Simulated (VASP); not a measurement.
The system is Si.

```xyz
2
Lattice="0.0000 2.7219 2.7219 2.7219 0.0000 2.7219 2.7219 2.7219 0.0000" Properties=species:S:1:pos:R:3 pbc="T T T"
Si    2.7219    2.7219    2.7219
Si    4.0828    4.0828    4.0828
```

* Program: VASP 6.6.1
* Task: relaxation of cell and atoms
* Functional: BLYP
* Potentials or basis: VASP PAW PBE potentials, release 64 (Si)
* Cutoff: 600 eV
* k mesh: 8 × 8 × 8
* Occupations: fermi-dirac, width 0.05 eV
* Spin: no spin polarisation

At the start: pressure 4.4 GPa; volume 20.16 Å³/atom.

Where does the relaxation end?

Over 3 steps the energy falls by 13.6 meV/atom and the volume is 21.20 Å³/atom (+5.2 %); space group Fd-3m (No. 227, to 0.05 Å).

Step by step:
| step | energy change (eV) | largest force (eV/Å) | pressure (GPa) | volume (Å³) |
| --- | --- | --- | --- | --- |
| 1 | 0.0000 | 0.0000 | 4.40 | 40.33 |
| 2 | -0.0188 | 0.0000 | -2.11 | 43.65 |
| 3 | -0.0273 | 0.0000 | 0.00 | 42.41 |

Final structure:
```
CELL_PARAMETERS angstrom
0.00000 2.76785 2.76785
2.76785 0.00000 2.76785
2.76785 2.76785 0.00000
ATOMIC_POSITIONS crystal
Si 0.50000 0.50000 0.50000
Si 0.75000 0.75000 0.75000
```

Caveat: the PAW data sets were made with another functional, which shifts forces and pressure a little.

Run time: the BLYP cell relaxation behind this (2 atoms in its input) took 48 s on one MPI rank of Intel Xeon Platinum 8488C (Sapphire Rapids). Command: `mpirun -np 1 vasp_std > vasp.out`. The host was shared with other jobs.
